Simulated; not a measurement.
# CdCl2 (R-3m): reference runs

Aim: a first look at CdCl2 with PBEsol, on the cell as given.

Everything below comes from runs of the program. Logs are shortened: lines on timing, memory, paths and dates and some standing lists are left out, and cuts for length are marked.

## (1) Starting point

The structure is trigonal, space group R-3m (No. 166). Conventional cell: a = 3.850 Å, b = 3.850 Å, c = 17.460 Å, α = 90.00°, β = 90.00°, γ = 120.00°. Cd (site symmetry -3m) has 6 Cl at 2.66 Å as nearest neighbours. Cl (site symmetry 3m) has 3 Cd at 2.66 Å as nearest neighbours.

## (2) Single point, PBEsol

File input.yaml:

```yaml
crystal:
  lattice:
    - [1.925, 1.1113992682, 5.82]
    - [-1.925, 1.1113992682, 5.82]
    - [0.0, -2.2227985364, 5.82]
  atoms:
    - { symbol: Cd, position: [0.0, 0.0, 0.0] }
    - { symbol: Cl, position: [0.75, 0.75, 0.75] }
    - { symbol: Cl, position: [0.25, 0.25, 0.25] }
kpoints:
  mp_grid: { grid: [8, 8, 8] }
scf:
  occupations: { method: fermi_dirac, width: 0.05 }
hamiltonian:
  xc: pbesol
  pseudopotentials: { kind: all_electron, lapw: { basis_error: 0.001 } }
output:
  forces: true
  stress: true
  eigenvalues: true
  populations: true
```

Potentials or basis: all-electron LAPW, scalar-relativistic.

Run with:

```console
$ dft run input.yaml --threads 2 --pin off --max-ram 8192MiB --backend cpu --events-out ev --progress --plain --runs-dir out
```

Output:

```text
Warning: RAYON_NUM_THREADS=2 ignored (pool sized by the plan → 2); use --threads N
Cd: projections on atomic orbitals take those of the free atom 1s2 2s2 2p6 3s2 3p6 3d10 4s2 4p6 4d10 5s2, of charge +0.00 (hamiltonian.pseudopotentials.projection_atoms)
Cl: projections on atomic orbitals take those of the free atom 1s2 2s2 2p6 3s2 3p5, of charge +0.00 (hamiltonian.pseudopotentials.projection_atoms)
LAPW: plane waves up to 7.774 Å⁻¹, error target 1.0e-3 eV per atom; small_component_spin mean_spin; Cl in spheres of 1.185 Å, 15 of its electrons in bands, Dirac shells []; Cd in spheres of 1.471 Å, 20 of its electrons in bands, Dirac shells [] (how accurate: hamiltonian.pseudopotentials.lapw.basis_error, Limitations)
Engine: dft, aarch64-unknown-linux-gnu
Pseudopotentials: kind: all_electron
Pseudopotential: Cd, LAPW, valence charge 20, lapw/all_electron/scalar/gaussian/Cd, Koelling and Harmon's equation, gaussian nucleus
Pseudopotential: Cl, LAPW, valence charge 15, lapw/all_electron/scalar/gaussian/Cl, Koelling and Harmon's equation, gaussian nucleus
Functional definition: PBEsol
  exchange = pbesol_x
  correlation = pbesol_c
Crystal: 3 atoms, lattice volume = 74.709 Å³
Basis set: ecut = 230.27909981106683 eV, 585 PW (Γ), FFT grids on a1−a3, a2−a3, a3, exchange–correlation at level 2
Bands: 30, of which v1, the nominal top of the filled ones, is band 25 counted from 1 (24 counted from 0)
Symmetry: 12 space group operations
Space group: R-3m (ITA 166), of the structure as read, at distance tolerance 4.2e-5 Å
k-points: 65 of 512
Non-local potential: Cd, projectors of the file, none
Non-local potential: Cl, projectors of the file, none
Initial density: superposition of atomic densities (chi_scale 0.1, normalization cell, long waves kept (reshape's long-wave potential 0.29 eV rms))
Initial wavefunctions: plane waves of lowest kinetic energy (no species holds an atomic orbital)
Functional: x = pbesol(κ = 0.804, μ = 0.12345679012345678), c = pbesol(β = 0.046)
iter 1 solved again at ethr=2.91e-3 eV; its pass at ethr=1.00e-1 eV (dr2=1.45e0 eV) is discarded
SCF iter   1: F=—  HF=-177247.623573 eV  |F-HF|=—  |Δ(HF+E_count)|=         —  Δρ=2.87e-2  dr2=1.45e0  ethr=2.91e-3  ⟨swp⟩=2.0  Hψ=13073  notcnv=0
preconditioner: auto → Resta (q_TF=auto, 2.552 Å⁻¹)  ε∞=3.9  [insulator: Δε(μ)=3.830 eV  Ē_g=12.841 eV  σ=0.050 eV  W_gap=1.00  n_scr=22 (ndim 8)  ℏωp=21.9 eV  f_vac=0.191  D(μ)=0.00/eV (n_scr^D=0)  ε∞_Penn≈3.9]
SCF iter   2: F=—  HF=-177247.075867 eV  |F-HF|=—  |Δ(HF+E_count)|=   5.48e-1  Δρ=1.21e-2  dr2=2.29e-1  ethr=2.91e-3  ⟨swp⟩=3.0  Hψ=6167  notcnv=0
SCF iter   3: F=—  HF=-177247.029712 eV  |F-HF|=—  |Δ(HF+E_count)|=   4.62e-2  Δρ=6.69e-3  dr2=7.02e-2  ethr=4.59e-4  ⟨swp⟩=2.1  Hψ=5979  notcnv=0  defer=1
iter 4 solved again at ethr=5.05e-6 eV; its pass at ethr=1.40e-4 eV (dr2=2.52e-3 eV) is discarded
SCF iter   4: F=—  HF=-177247.019571 eV  |F-HF|=—  |Δ(HF+E_count)|=         —  Δρ=1.57e-3  dr2=2.53e-3  ethr=5.05e-6  ⟨swp⟩=2.0  Hψ=9946  notcnv=0
the basis was enlarged: its passes take 3.9 MiB over the memory plan, 2 of 2 planned eigensolver slots
SCF iter   5: F=—  HF=-177247.017638 eV  |F-HF|=—  |Δ(HF+E_count)|=   1.93e-3  Δρ=5.49e-4  dr2=2.61e-4  ethr=5.05e-6  ⟨swp⟩=2.0  Hψ=5655  notcnv=0
SCF iter   6: F=—  HF=-177247.017880 eV  |F-HF|=—  |Δ(HF+E_count)|=   2.43e-4  Δρ=1.29e-4  dr2=2.23e-5  ethr=5.22e-7  ⟨swp⟩=2.8  Hψ=5769  notcnv=0
SCF iter   7: F=—  HF=-177247.017891 eV  |F-HF|=—  |Δ(HF+E_count)|=   1.06e-5  Δρ=3.97e-5  dr2=2.67e-6  ethr=4.46e-8  ⟨swp⟩=2.9  Hψ=5740  notcnv=0
SCF iter   8: F=—  HF=-177247.017893 eV  |F-HF|=—  |Δ(HF+E_count)|=   2.27e-6  Δρ=1.10e-5  dr2=1.54e-7  ethr=5.33e-9  ⟨swp⟩=3.0  Hψ=6033  notcnv=0
SCF iter   9: F=-177247.017893 eV  HF=-177247.017893 eV  |F-HF|=3.29e-8  |Δ(HF+E_count)|=   2.66e-7  Δρ=3.20e-6  dr2=1.64e-8  ethr=3.08e-10  ⟨swp⟩=3.0  Hψ=6014  notcnv=0
SCF 1 converged in 9 iterations: F = -177247.017893 eV  dr2 = 1.64e-8
SCF converged after 9 iterations
Free energy (F): -177247.017893 eV
Harris-Foulkes:  -177247.017893 eV  (|F-HF|=3.29e-8)
Internal energy: -177247.017893 eV  (E = F + TS)
E sigma→0 (E₀):  -177247.017893 eV
Fermi energy:    6.288803 eV
--- Per-component energies (eV) ---
  E_band       = -3644.055825
  E_kinetic    = 184593.930968
  E_xc         = -5634.383615
  E_electrostatic = -356206.565247  (all electrons and nuclei)
  E_smearing   = -0.000000  (= −TS)
  E_closure    = 0.000000  (closes the sum)
  E_atoms      = -177238.636511  (free atoms, spherical and without spin; not in F)
  Σ components = -177247.017893   (vs F -177247.017893, Δ=0.00e0)
  Basis errors (estimates in eV, not in F): energy 4.8e-4 per atom: plane waves 4.5e-4 (2.6e-4 summed), levels above the bands 1.1e-73, relativity 4.1e-8, radial functions 2.8e-5, core shells 9.4e-8; eigenvalues (radial functions only) 3.7e-6; not estimated: angular momenta, meshes, grids; target (lapw.basis_error) 1.0e-3; muffin-tin radii Cl 1.185 Å, Cd 1.471 Å
--- Forces (eV/Å), atoms counted from 1 ---
  atom   1  Cd     0.00000000    -0.00000000    -0.00000000
  atom   2  Cl    -0.00000000    -0.00000000    -0.31722872
  atom   3  Cl    -0.00000000     0.00000000     0.31722872
  max |Σ_I F_I| component: 4.63e-18 eV/Å
--- Stress (GPa, compression-positive) ---
       -1.448663       0.000000       0.000000
        0.000000      -1.448663      -0.000000
        0.000000      -0.000000      -1.140893
  P = ⅓ Tr σ = -1.3461 GPa (-13.461 kbar)
--- Band table (eV; the first three rows and the last of 65) ---
  k-point 0: bands = ["-239.2787", "-239.2787", "-178.4977", "-178.4977", "-178.4977", "-178.4977", "-178.4759", "-178.4759", "-95.5137", "-56.6302", "-56.6275", "-56.6275", "-9.1895", "-8.4524", "-1.9838", "-1.9838", "-1.8329", "-1.5709", "-1.5709", "1.4509", "3.9143", "3.9143", "4.3263", "4.3263", "4.3411", "7.8278", "10.5306", "13.4388", "13.4388", "15.5594"]
  k-point 1: bands = ["-239.2787", "-239.2787", "-178.4977", "-178.4977", "-178.4977", "-178.4977", "-178.4759", "-178.4759", "-95.5137", "-56.6302", "-56.6277", "-56.6276", "-9.1194", "-8.4582", "-1.9544", "-1.9366", "-1.7876", "-1.5855", "-1.5728", "1.4875", "3.4486", "3.8070", "3.9211", "4.2906", "4.3910", "8.3597", "11.0388", "12.7627", "13.6758", "15.4941"]
  k-point 2: bands = ["-239.2787", "-239.2787", "-178.4977", "-178.4977", "-178.4977", "-178.4977", "-178.4759", "-178.4759", "-95.5137", "-56.6301", "-56.6282", "-56.6277", "-8.9399", "-8.4743", "-1.9017", "-1.8489", "-1.6585", "-1.6159", "-1.5529", "1.5379", "2.7168", "3.2226", "3.5280", "4.2333", "4.2749", "9.1886", "11.6712", "12.6382", "14.1388", "14.7339"]
  k-point 64: bands = ["-239.2787", "-239.2787", "-178.4977", "-178.4977", "-178.4977", "-178.4977", "-178.4759", "-178.4759", "-95.5137", "-56.6302", "-56.6275", "-56.6275", "-9.0028", "-8.6792", "-1.9799", "-1.9799", "-1.7718", "-1.5704", "-1.5704", "2.0402", "3.1577", "3.7734", "3.7734", "4.4568", "4.4568", "8.9901", "10.5895", "13.7600", "13.7600", "15.3485"]
--- Löwdin populations: 3 sites ---
  site symbol       q [e]
     0     Cd     46.6796
     1     Cl     17.5657
     2     Cl     17.5657
  spilling = 0.002304 (of n_electrons = 82.000000)
```

It took 13 s on 2 threads of Arm Neoverse V2, shared host; peak memory 0.47 GiB.

What came out:

* Free energy: -177247.0179 eV
* Pressure: -1.3 GPa
* Largest force: 0.317 eV/Å
* Band gap on the k mesh: 3.27 eV, indirect (least direct gap 3.49 eV)
* Loewdin charges: Cd +1.32; Cl -0.57 e

Forces in eV/Å, atoms in the order of the input:
```
Cd   0.000  0.000  0.000
Cl   0.000  0.000 -0.317
Cl   0.000  0.000  0.317
```

Caveat: the atomic charges don't sum to the cell's charge; the cell's inner coordinates are idealised or old, which leaves forces on the atoms. A k mesh can miss the band edges.
